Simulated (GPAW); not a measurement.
Crystal: GdIn3.

```
Gd In
1.0
     4.63934    0.00000    0.00000
     0.00000    4.63934    0.00000
     0.00000    0.00000    4.63934
Gd In
1 3
Cartesian
  0.0000 0.0000 0.0000
  2.3197 2.3197 0.0000
  0.0000 2.3197 2.3197
  2.3197 0.0000 2.3197
```

The cell comes from a database or a generator and needn't be the stable form of this composition.

```yaml
Program: GPAW 26.7.0
Task: relaxation of cell and atoms
Functional: LDA
Potentials_or_basis: the program's PAW data sets (release 1.2.1) made for this functional
Cutoff: 800 eV
Basis: pw
k_mesh: 5 × 5 × 5
Occupations: fermi-dirac, width 0.05 eV
Spin: collinear spin, ferromagnetic start
Starting_moments: "[7.0, 0.0, 0.0, 0.0] μB"
```

At the start: pressure -4.7 GPa; volume 24.96 Å³/atom.

How do energy, volume and symmetry change on relaxing?

Over 4 steps the energy falls by 32.3 meV/atom and the volume is 22.99 Å³/atom (-7.9 %); space group Pm-3m (No. 221, to 0.05 Å); moment 6.90 μB per cell.

Step by step:
```csv
step,energy change (eV),largest force (eV/Å),pressure (GPa),volume (Å³)
1,0.0000,0.0000,-4.74,99.85
2,-0.0226,0.0000,-4.38,99.07
3,-0.1265,0.0000,0.83,90.77
4,-0.1293,0.0000,-0.09,91.95
```

Final structure:
```
Gd In
1.0
     4.51346    0.00000    0.00000
     0.00000    4.51346    0.00000
     0.00000    0.00000    4.51346
Gd In
1 3
Direct
  0.00000 0.00000 0.00000
  0.50000 0.50000 0.00000
  0.00000 0.50000 0.50000
  0.50000 0.00000 0.50000
```

Caveat: one-centre terms of the f shell are cut off; each step starts from the last one's moments, so a moment once lost doesn't come back; the real-space grid changes only in steps as the cell moves; without U or exact exchange the f levels are misplaced, which can shift volumes.

The LDA cell relaxation behind this (4 atoms in its input) needed 6.7 min of wall time on one thread of Arm Neoverse V2. The host was shared with other jobs.
